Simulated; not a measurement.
# GdMg (Pm-3m): a series of runs

The runs below take GdMg through single point, with PBE.

All numbers are computed with an electronic-structure code; they aren't measurements. Logs are shortened: lines on timing, memory, paths and dates and some standing lists are left out, and cuts for length are marked.

### Step 1. The structure

The structure is cubic, space group Pm-3m (No. 221). Conventional cell: a = 3.824 Å, b = 3.824 Å, c = 3.824 Å, α = 90.00°, β = 90.00°, γ = 90.00°. Gd (site symmetry m-3m) has 8 Mg at 3.31 Å as nearest neighbours. Mg (site symmetry m-3m) is surrounded by 8 Gd at 3.31 Å.

### Step 2. Single point, PBE, collinear spin, ferromagnetic start

input.yaml

```yaml
crystal:
  lattice:
    - [3.824, 0.0, 0.0]
    - [0.0, 3.824, 0.0]
    - [0.0, 0.0, 3.824]
  atoms:
    - { symbol: Gd, position: [0.0, 0.0, 0.0], spin: 8.8 }
    - { symbol: Mg, position: [0.5, 0.5, 0.5] }
hamiltonian:
  xc: pbe
  pseudopotentials: { kind: paw }
magnetization:
  spin_polarized: true
  initial_magnetization: 8.8
  spin_locking: { lock_magnetization: hard }
kpoints:
  mp_grid: { grid: [6, 6, 6] }
scf:
  occupations: { method: fermi_dirac, width: 0.05 }
  lower_state_search: "off"
output:
  forces: true
  stress: true
  eigenvalues: true
```

Potentials or basis: built-in PAW.

Launch:

```sh
> dft run input.yaml --threads 2 --pin off --max-ram 5632MiB --backend cpu --events-out ev --progress --plain --runs-dir out
```

The program printed:

```text
Warning: output.stress: scf.convergence.dr2_threshold = 1e-7 eV (the SCF's general default) is looser than the 2e-10 eV advised for a printed stress (1e-10 eV for each atom of the cell: 2). What an SCF threshold leaves in a stress goes as its square root, and in the free energy as the threshold itself, and one threshold admits the most on a small cell: of the crystals measured, under no hybrid functional and no lock of the moments, on runs that ended without the residual-converged pass, on stresses that held no estimate of that error, the worst erred by over 100 MPa in a component at 1e-7 eV an atom and by under 5 at 1e-10. Set scf.convergence.dr2_threshold to 2e-10 eV or tighter. The threshold is an SCF's pass mark: one that does not reach it within its budget of iterations ends unconverged, or closes short of it on a stop that the run arms, and scf.convergence.dr2_threshold's page says what that costs each kind of run
Warning: RAYON_NUM_THREADS=2 ignored (pool sized by the plan → 2); use --threads N
Engine: dft, aarch64-unknown-linux-gnu
Pseudopotentials: kind: paw
Pseudopotential: Gd, paw, valence charge 18, recommended cutoff 420 eV (normal), Gd.paw
Pseudopotential: Mg, paw, valence charge 10, recommended cutoff 420 eV (normal), Mg.paw
Functional definition: PBE
  parameter kappa = 0.804
  parameter beta = 0.06672455060314922
  exchange = pbe_x(kappa = kappa, mu = beta*pi^2/3)
  correlation = pbe_c(beta = beta)
Crystal: 2 atoms, lattice volume = 55.918 Å³
Basis set: ecut = 420 eV, 1045 PW (Γ), exchange–correlation on 54×54×54 points (8 copies of the dense FFT grid, shifted against one another)
Bands: 23, of which v1, the nominal top of the filled ones, is band 14 counted from 1 (13 counted from 0)
Symmetry: 48 space group operations
Space group: Pm-3m (ITA 221), of the structure as read, at distance tolerance 3.8e-5 Å
Magnetic group: BNS 221.92 (UNI 1594), of the structure as read, at distance tolerance 3.8e-5 Å
k-points: 20 of 216
Non-local potential: Gd, projectors of the file, l = 0: 3, l = 1: 2, l = 2: 2, l = 3: 3
Non-local potential: Mg, projectors of the file, l = 0: 3, l = 1: 2, l = 2: 1
PAW form: soft (Blöchl's): semilocal exchange-correlation on the pseudo side does not see the compensation charge
PAW one-centre angular grid: Gd, 590 points (default); XC on 64 Gauss nodes
PAW one-centre angular grid: Mg, 110 points (default); XC on 64 Gauss nodes
Initial density: superposition of atomic densities (chi_scale 0.1, normalization cell)
Starting moments: Σ|m| = 8.8 μB on 1 of 2 sites
Initial wavefunctions: pseudopotential atomic-orbital guess
Functional: x = pbe(κ = 0.804, μ = 0.2195149727645171), c = pbe(β = 0.06672455060314922)
SCF iter   1: F=—  HF=-11253.542031 eV  |F-HF|=—  |Δ(HF+E_count)|=         —  Δρ=1.87e-1 (↑1.41e-1 ↓1.87e-1)  dr2=1.10e0  dr2_m=1.37e1  M=8.800 μB ∫|m|=8.800 μB  β_m=0.30  ethr=3.10e-3  ⟨swp⟩=5.9  Hψ=3918  notcnv=0
preconditioner: auto → Kerker (q_TF=auto, 2.431 Å⁻¹)  [metal: Δε(μ)=0.099 eV  Ē_g=15.165 eV  σ=0.050 eV  W_gap=0.46  n_scr=18 (ndim 8)  ℏωp=19.2 eV  f_vac=0.000  D(μ)=2.36/eV (n_scr^D=18)]
spin=Collinear: Kerker preconditioning applied to the charge; magnetization (m = ρ↑ − ρ↓) channel mixes plain (no charge-response kernel on spin).
SCF iter   2: F=—  HF=-11254.561736 eV  |F-HF|=—  |Δ(HF+E_count)|=    1.02e0  Δρ=1.28e-1 (↑1.09e-1 ↓1.28e-1)  dr2=2.30e-1  dr2_m=7.20e0  M=8.800 μB ∫|m|=8.800 μB  β_m=0.65  ethr=3.10e-3  ⟨swp⟩=2.5  Hψ=1849  notcnv=0  defer=44
SCF iter   3: F=—  HF=-11256.716672 eV  |F-HF|=—  |Δ(HF+E_count)|=    2.15e0  Δρ=2.97e-2 (↑2.97e-2 ↓1.44e-2)  dr2=9.98e-1  dr2_m=3.06e-2  M=8.800 μB ∫|m|=8.800 μB  β_m=0.51  ethr=8.23e-4  ⟨swp⟩=3.8  Hψ=2349  notcnv=0  defer=42
SCF iter   4: F=—  HF=-11255.926549 eV  |F-HF|=—  |Δ(HF+E_count)|=   7.90e-1  Δρ=6.72e-3 (↑2.99e-3 ↓6.72e-3)  dr2=5.77e-2  dr2_m=3.30e-3  M=8.800 μB ∫|m|=8.800 μB  β_m=0.76  ethr=8.23e-4  ⟨swp⟩=3.9  Hψ=2581  notcnv=0  defer=42
SCF iter   5: F=—  HF=-11255.908884 eV  |F-HF|=—  |Δ(HF+E_count)|=   1.77e-2  Δρ=1.64e-3 (↑1.64e-3 ↓1.33e-3)  dr2=5.06e-3  dr2_m=3.93e-4  M=8.800 μB ∫|m|=8.800 μB  β_m=0.88  ethr=2.06e-4  ⟨swp⟩=2.9  Hψ=1796  notcnv=0  defer=33
SCF iter   6: F=—  HF=-11255.908428 eV  |F-HF|=—  |Δ(HF+E_count)|=   4.56e-4  Δρ=4.22e-4 (↑4.06e-4 ↓4.22e-4)  dr2=4.80e-4  dr2_m=1.81e-6  M=8.800 μB ∫|m|=8.800 μB  β_m=0.94  ethr=1.81e-5  ⟨swp⟩=2.0  Hψ=1538  notcnv=0  defer=33
SCF iter   7: F=—  HF=-11255.908446 eV  |F-HF|=—  |Δ(HF+E_count)|=   1.84e-5  Δρ=2.67e-4 (↑1.30e-4 ↓2.67e-4)  dr2=5.17e-5  dr2_m=1.61e-5  M=8.800 μB ∫|m|=8.800 μB  β_m=0.91  ethr=1.72e-6  ⟨swp⟩=2.0  Hψ=1354  notcnv=0  defer=33
SCF iter   8: F=—  HF=-11255.908435 eV  |F-HF|=—  |Δ(HF+E_count)|=   1.11e-5  Δρ=6.92e-5 (↑3.64e-5 ↓6.92e-5)  dr2=7.18e-6  dr2_m=3.53e-7  M=8.800 μB ∫|m|=8.800 μB  β_m=0.95  ethr=1.85e-7  ⟨swp⟩=2.1  Hψ=1454  notcnv=0  defer=33
SCF iter   9: F=—  HF=-11255.908436 eV  |F-HF|=—  |Δ(HF+E_count)|=   1.07e-6  Δρ=1.82e-5 (↑1.82e-5 ↓1.73e-5)  dr2=3.07e-7  dr2_m=9.91e-8  M=8.800 μB ∫|m|=8.800 μB  β_m=0.87  ethr=2.56e-8  ⟨swp⟩=2.0  Hψ=1450  notcnv=0  defer=33
SCF iter  10: F=-11255.908436 eV  HF=-11255.908436 eV  |F-HF|=1.53e-9  |Δ(HF+E_count)|=   1.76e-7  Δρ=5.27e-6 (↑5.27e-6 ↓2.98e-6)  dr2=3.21e-8  dr2_m=4.34e-9  M=8.800 μB ∫|m|=8.800 μB  ethr=3.57e-10  ⟨swp⟩=9.1  Hψ=4001  notcnv=0
SCF 1 converged in 10 iterations: F = -11255.908436 eV  dr2 = 3.21e-8
SCF converged after 10 iterations
Stability checked in part: among states of this total moment the steps that led to this state did not find it unstable. No probe was made; neither looks for a lower state of another moment (fixed_total_moment; see scf.lower_state_search)
Magnetization: 8.8000 μB (18.4000 up, 9.6000 down)
Absolute magnetization: 8.8001 μB (∫|ρ↑−ρ↓|, with the PAW one-centre terms)
Spin contamination: 0.0095 ħ² per cell (⟨S²⟩ above its minimum at these occupations)
Per-site moments (μB) at R_I (Å): [(7.662080959844766, 1.3660684719295735), (0.2247546686740214, 1.3660684719295735)]
Free energy (F): -11255.908436 eV
Harris-Foulkes:  -11255.908436 eV  (|F-HF|=1.53e-9)
Internal energy: -11255.887387 eV  (E = F + TS)
E sigma→0 (E₀):  -11255.897911 eV
Entropy (-TS):   -0.021049 eV (-10.525 meV/atom)
Fermi energy:    9.561730 (↑ 10.083771, ↓ 9.039689) eV
--- Per-component energies (eV) ---
  E_band       = -400.310372
  E_kinetic    = 480.432395
  E_local      = -3771.100153  (includes V_loc(G=0)·N_el)
  E_nonlocal   = 381.548148
  E_hartree    = 1464.678357
  E_xc         = -262.723311
  E_vxc        = -290.932780  (∫ρ·V_xc dr)
  E_paw        = -6740.130940  (= ΣΔE_a)
  E_vpaw       = -129.609014  (= ΣTr[D̂ρ^β])
  E_aug_tail   = -0.000001  (compensation charges beyond the density's cutoff)
  E_ewald      = -2808.591882
  E_smearing   = -0.021049  (= −TS)
  E_closure    = 0.000000  (closes the sum)
  Σ components = -11255.908436   (vs F -11255.908436, Δ=0.00e0)
--- Forces (eV/Å), atoms counted from 1 ---
  atom   1  Gd     0.00000000    -0.00000000     0.00000000
  atom   2  Mg    -0.00000000     0.00000000     0.00000000
  max |Σ_I F_I| component: 1.04e-29 eV/Å
--- Stress (GPa, compression-positive) ---
        1.200244       0.000000       0.000000
        0.000000       1.200244       0.000000
       -0.000000       0.000000       1.200244
  P = ⅓ Tr σ = 1.2002 GPa (12.002 kbar)
--- Band table (eV; the first three rows and the last of 40) ---
  k-point 0 ↑: bands = ["-66.1336", "-35.9108", "-32.8898", "-32.8898", "-32.8898", "-13.2262", "-13.2262", "-13.2262", "3.3912", "4.4596", "4.4596", "4.4596", "4.4721", "4.4721", "4.4721", "4.4837", "8.5169", "8.5169", "12.7382", "12.7382", "12.7382", "13.8814", "13.8814"]
  k-point 1 ↑: bands = ["-66.1336", "-35.9084", "-32.8902", "-32.8898", "-32.8898", "-13.2845", "-13.2214", "-13.2214", "3.7545", "4.4533", "4.4586", "4.4630", "4.4630", "4.4779", "4.4779", "4.4811", "8.4975", "8.6788", "11.7994", "11.7994", "12.8138", "13.0758", "14.9708"]
  k-point 2 ↑: bands = ["-66.1335", "-35.9036", "-32.8910", "-32.8897", "-32.8897", "-13.3986", "-13.2116", "-13.2116", "4.4275", "4.4413", "4.4659", "4.4659", "4.4760", "4.4945", "4.4945", "4.7565", "7.7291", "9.0561", "10.8738", "10.8738", "12.9739", "13.1664", "15.4440"]
  k-point 19 ↓: bands = ["-66.1087", "-32.8643", "-32.8643", "-32.8643", "-32.5374", "-10.8142", "-10.8142", "-10.8142", "8.6702", "8.6702", "8.6702", "9.4443", "9.8355", "9.8355", "9.8355", "9.8777", "9.8777", "9.8777", "11.7333", "14.2466", "14.2466", "14.2466", "16.0867"]
```

Run time: 3.5 s. Hardware: 2 threads of Arm Neoverse N1, shared host; peak memory 0.31 GiB.

What came out:

- Free energy: -11255.9084 eV
- Pressure: 1.2 GPa
- Net moment: 8.80 μB per cell
- Absolute moment: 8.80 μB per cell
- Site moments: Gd +7.66; Mg +0.22 μB

Caveat: spin-orbit coupling is left out, which moves the levels of the heavy elements; the total moment is fixed, so each spin has its own Fermi level; without U or exact exchange the f levels are misplaced, which can close gaps and shift moments and volumes; the thresholds are loose for stress. The state reached can hang on the start; a lower one may exist.

### Step 3. Single point, PBE, collinear spin, ferromagnetic start

Edit input.yaml of step 2 so:

```diff
@@ -6,3 +6,3 @@
   atoms:
-    - { symbol: Gd, position: [0.0, 0.0, 0.0], spin: 8.8 }
+    - { symbol: Gd, position: [0.0, 0.0, 0.0], spin: 10.5 }
     - { symbol: Mg, position: [0.5, 0.5, 0.5] }
@@ -13,3 +13,3 @@
   spin_polarized: true
-  initial_magnetization: 8.8
+  initial_magnetization: 10.5
   spin_locking: { lock_magnetization: hard }
```

Potentials or basis: built-in PAW.

Launch:

```sh
> dft run input.yaml --threads 2 --pin off --max-ram 5632MiB --backend cpu --events-out ev --progress --plain --runs-dir out
```

The program printed:

```text
Warning: output.stress: scf.convergence.dr2_threshold = 1e-7 eV (the SCF's general default) is looser than the 2e-10 eV advised for a printed stress (1e-10 eV for each atom of the cell: 2). What an SCF threshold leaves in a stress goes as its square root, and in the free energy as the threshold itself, and one threshold admits the most on a small cell: of the crystals measured, under no hybrid functional and no lock of the moments, on runs that ended without the residual-converged pass, on stresses that held no estimate of that error, the worst erred by over 100 MPa in a component at 1e-7 eV an atom and by under 5 at 1e-10. Set scf.convergence.dr2_threshold to 2e-10 eV or tighter. The threshold is an SCF's pass mark: one that does not reach it within its budget of iterations ends unconverged, or closes short of it on a stop that the run arms, and scf.convergence.dr2_threshold's page says what that costs each kind of run
Warning: RAYON_NUM_THREADS=2 ignored (pool sized by the plan → 2); use --threads N
Engine: dft, aarch64-unknown-linux-gnu
Pseudopotentials: kind: paw
Pseudopotential: Gd, paw, valence charge 18, recommended cutoff 420 eV (normal), Gd.paw
Pseudopotential: Mg, paw, valence charge 10, recommended cutoff 420 eV (normal), Mg.paw
Functional definition: PBE
  parameter kappa = 0.804
  parameter beta = 0.06672455060314922
  exchange = pbe_x(kappa = kappa, mu = beta*pi^2/3)
  correlation = pbe_c(beta = beta)
Crystal: 2 atoms, lattice volume = 55.918 Å³
Basis set: ecut = 420 eV, 1045 PW (Γ), exchange–correlation on 54×54×54 points (8 copies of the dense FFT grid, shifted against one another)
Bands: 24, of which v1, the nominal top of the filled ones, is band 14 counted from 1 (13 counted from 0)
Symmetry: 48 space group operations
Space group: Pm-3m (ITA 221), of the structure as read, at distance tolerance 3.8e-5 Å
Magnetic group: BNS 221.92 (UNI 1594), of the structure as read, at distance tolerance 3.8e-5 Å
[... 41 lines left out ...]
  E_hartree    = 1467.066457
  E_xc         = -264.861852
  E_vxc        = -293.908052  (∫ρ·V_xc dr)
  E_paw        = -6739.084858  (= ΣΔE_a)
  E_vpaw       = -128.405552  (= ΣTr[D̂ρ^β])
  E_aug_tail   = -0.000001  (compensation charges beyond the density's cutoff)
  E_ewald      = -2808.591882
  E_smearing   = -0.017723  (= −TS)
  E_closure    = 0.000000  (closes the sum)
  Σ components = -11254.362769   (vs F -11254.362769, Δ=0.00e0)
--- Forces (eV/Å), atoms counted from 1 ---
  atom   1  Gd     0.00000000     0.00000000    -0.00000000
  atom   2  Mg     0.00000000     0.00000000     0.00000000
  max |Σ_I F_I| component: 1.47e-29 eV/Å
--- Stress (GPa, compression-positive) ---
        4.336067       0.000000       0.000000
        0.000000       4.336067       0.000000
        0.000000       0.000000       4.336067
  P = ⅓ Tr σ = 4.3361 GPa (43.361 kbar)
--- Band table (eV; the first three rows and the last of 40) ---
  k-point 0 ↑: bands = ["-66.5564", "-35.5822", "-33.3164", "-33.3164", "-33.3164", "-12.9476", "-12.9476", "-12.9476", "3.0197", "4.7214", "4.7214", "4.7214", "4.7387", "4.7387", "4.7387", "4.7486", "8.4428", "8.4428", "12.7377", "12.7377", "12.7377", "13.4574", "13.4574", "13.4574"]
  k-point 1 ↑: bands = ["-66.5564", "-35.5797", "-33.3168", "-33.3164", "-33.3164", "-13.0092", "-12.9424", "-12.9424", "3.3845", "4.7141", "4.7246", "4.7253", "4.7253", "4.7449", "4.7449", "4.7457", "8.3594", "8.6178", "11.6646", "11.6646", "12.7772", "12.8214", "14.6608", "14.6608"]
  k-point 2 ↑: bands = ["-66.5564", "-35.5748", "-33.3175", "-33.3163", "-33.3163", "-13.1294", "-12.9318", "-12.9318", "4.3776", "4.7003", "4.7096", "4.7291", "4.7291", "4.7400", "4.7624", "4.7624", "7.4359", "9.0324", "10.7152", "10.7152", "12.9998", "13.1027", "15.0652", "16.0518"]
  k-point 19 ↓: bands = ["-66.4685", "-33.2222", "-33.2222", "-33.2222", "-32.0030", "-10.2584", "-10.2584", "-10.2584", "9.2510", "9.2510", "9.2510", "9.8101", "10.2079", "10.2079", "10.2079", "10.2593", "10.2593", "10.2593", "11.9235", "14.9577", "14.9577", "14.9577", "16.5777", "16.5777"]
```

It took 3.6 s on 2 threads of Arm Neoverse N1, shared host; peak memory 0.32 GiB.

Results:

* Free energy: -11254.3628 eV
* Pressure: 4.3 GPa
* Net moment: 10.50 μB per cell
* Absolute moment: 10.50 μB per cell
* Site moments: Gd +8.20; Mg +0.61 μB

Caveat: spin-orbit coupling is left out, which moves the levels of the heavy elements; the total moment is fixed, so each spin has its own Fermi level; without U or exact exchange the f levels are misplaced, which can close gaps and shift moments and volumes; the thresholds are loose for stress. The state reached can hang on the start; a lower one may exist.

### Step 4. Single point, PBE, collinear spin, ferromagnetic start

Edit input.yaml of step 3 so:

```diff
@@ -6,3 +6,3 @@
   atoms:
-    - { symbol: Gd, position: [0.0, 0.0, 0.0], spin: 10.5 }
+    - { symbol: Gd, position: [0.0, 0.0, 0.0], spin: 14.0 }
     - { symbol: Mg, position: [0.5, 0.5, 0.5] }
@@ -13,3 +13,3 @@
   spin_polarized: true
-  initial_magnetization: 10.5
+  initial_magnetization: 14.0
   spin_locking: { lock_magnetization: hard }
@@ -24 +24,5 @@
   eigenvalues: true
+  write_density: true
+  write_potential: true
+  elf: true
+  volumetric_format: npy
```

Launch:

```sh
> dft run input.yaml --threads 2 --pin off --max-ram 5632MiB --backend cpu --events-out ev --progress --plain --runs-dir out
```

Run time: 5 s. Hardware: 2 threads of Arm Neoverse N1, shared host; peak memory 0.32 GiB.

The run converged. Its results:

* Free energy: -11230.3758 eV
* Pressure: 6.9 GPa
* Net moment: 14.00 μB per cell
* Absolute moment: 14.00 μB per cell
* Site moments: Gd +10.35; Mg +1.10 μB

Caveat: spin-orbit coupling is left out, which moves the levels of the heavy elements; the total moment is fixed, so each spin has its own Fermi level; without U or exact exchange the f levels are misplaced, which can close gaps and shift moments and volumes; the thresholds are loose for stress.

### Step 5. The runs side by side

```csv
fixed moment (μB),pressure (GPa),moment (μB)
8.8,1.2,8.80
10.5,4.3,10.50
14.0,6.9,14.00
```

Alike in all rows: task single point; level PBE; potentials or basis built-in PAW; spin collinear, ferromagnetic start; cell as given; k mesh 6 × 6 × 6; cutoff (eV) 420; smearing fermi-dirac 0.05 eV.

Caveats: spin-orbit coupling is left out, which moves the levels of the heavy elements; the total moment is fixed, so each spin has its own Fermi level; without U or exact exchange the f levels are misplaced, which can close gaps and shift moments and volumes; the thresholds are loose for stress.

Total energies depend on the potentials used, so only differences within one code and one set of settings carry meaning.
